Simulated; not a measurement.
# NaNiO2 (C2/m): energies of magnetic orders

One table from this session's results is given with a row withheld; the runs are named, their logs left out.

Computed with an electronic-structure code (DFT r²SCAN, scalar-relativistic, plane waves, PAW, unless a step's input says otherwise).

## The system as given

Symmetry: C2/m, No. 12, monoclinic system. The conventional cell has a = 5.339 Å, b = 2.823 Å, c = 5.554 Å, α = 90.00°, β = 110.88°, γ = 90.00°. Na (site symmetry 2/m) has 6 O at 2.31 to 2.35 Å as nearest neighbours. Around Ni (site symmetry 2/m) lie 6 O at 1.90 to 2.17 Å. O (site symmetry m) has 3 Ni at 1.90 to 2.17 Å and 3 Na at 2.31 to 2.35 Å as nearest neighbours.

Structure file:

```xyz
4
Lattice="2.6694 -1.4113 -0.0048 2.6694 1.4113 -0.0048 -1.9701 0.0000 5.1932" Properties=species:S:1:pos:R:3 pbc="T T T"
Na    1.6844    0.0000    2.5917
Ni    0.0000    0.0000    0.0000
O    -0.0523    0.0000    4.1700
O     3.4210    0.0000    1.0134
```

An earlier run at r²SCAN left this cell at 9.776 Å³/atom and -0.09 GPa (14×14×8 mesh).

Set-up of the first run:

Input file input.yaml:

```yaml
crystal:
  lattice:
    - [-2.6693848889, 1.4113372226, 0.0048488874]
    - [-2.6693848889, -1.4113372226, 0.0048488874]
    - [1.3986432964, 0.0, 10.3766324659]
  atoms:
    - { symbol: Na, position: [-0.25, -0.25, 0.25] }
    - { symbol: Ni, position: [0.0, 0.0, 0.0], spin: 3.0 }
    - { symbol: O, position: [0.1150425937, 0.1150425937, 0.4017600409] }
    - { symbol: O, position: [-0.6150425937, -0.6150425937, 0.0982399591] }
    - { symbol: Na, position: [0.25, 0.25, 0.75] }
    - { symbol: Ni, position: [0.5, 0.5, 0.5], spin: 3.0 }
    - { symbol: O, position: [0.6150425937, 0.6150425937, 0.9017600409] }
    - { symbol: O, position: [-0.1150425937, -0.1150425937, 0.5982399591] }
basis:
  ecutwfc: 500
  ecutrho_ratio: 4
kpoints:
  mp_grid: { grid: [10, 10, 4] }
hamiltonian:
  xc: r2scan
scf:
  occupations: { method: gaussian, width: 0.05 }
  lower_state_search: "off"
output:
  forces: true
  stress: true
  eigenvalues: true
  populations: true
magnetization:
  spin_polarized: true
```

The run is started by

```
$ dft run input.yaml --threads 8 --pin off --max-ram 22528MiB --backend cpu --events-out ev --progress --plain --runs-dir out
```

Among the steps run: Ferromagnetic, larger cell; Antiferromagnetic, propagation vector (0, 0, 1/2); Antiferromagnetic, propagation vector (1, 0, 0); Antiferromagnetic, propagation vector (1, 0, 1/2); Antiferromagnetic, propagation vector (1/2, 1/2, 0); Antiferromagnetic, propagation vector (1/2, 1/2, 1/2); No spin polarisation.

One table of the session follows, with a row left open; its other results are not shown here.

| order | above the lowest (meV/atom) | largest moment (μB) | pressure (GPa) | gap on the mesh (eV) |
| --- | --- | --- | --- | --- |
| ferromagnetic | 0.0 | 0.83 | -0.1 | 0.22 |
| antiferromagnetic, propagation vector (0, 0, 1/2) | ? | ? | ? | ? |
| antiferromagnetic, propagation vector (1, 0, 0) | 0.9 | 0.84 | 0.1 | 0.55 |
| antiferromagnetic, propagation vector (1, 0, 1/2) | 1.0 | 0.84 | 0.1 | 0.56 |
| antiferromagnetic, propagation vector (1/2, 1/2, 0) | 1.3 | 0.83 | 0.0 | 0.42 |
| antiferromagnetic, propagation vector (1/2, 1/2, 1/2) | 1.2 | 0.83 | 0.0 | 0.43 |
| no spin polarisation | 118.1 | 0.00 | -0.9 | 0.00 |

Q: Estimate the row for antiferromagnetic, propagation vector (0, 0, 1/2) from the others.

**Answer.** above the lowest (meV/atom): 0.0; largest moment (μB): 0.83; pressure (GPa): -0.1; gap on the mesh (eV): 0.43.

The first row is the run of the earlier session that started with parallel moments (-2117.8709 eV/atom).

Caveats from the session: Only these orders were tried, at zero temperature; the one found in experiment may not be among them. Warnings in the runs' records: stability check not made.

Wall time of the runs, where recorded: r2SCAN single point (11 runs, 4 to 8 atoms), 2.6 to 17 s each; r2SCAN fixed-volume relaxation (4 atoms), 22 s; r2SCAN cell relaxation (8 atoms), 27 s. They ran on 8 threads of AMD EPYC 9R45 (Zen 5). The times give a sense of scale, and aren't a controlled comparison. The hosts were shared, and the program was a development build.
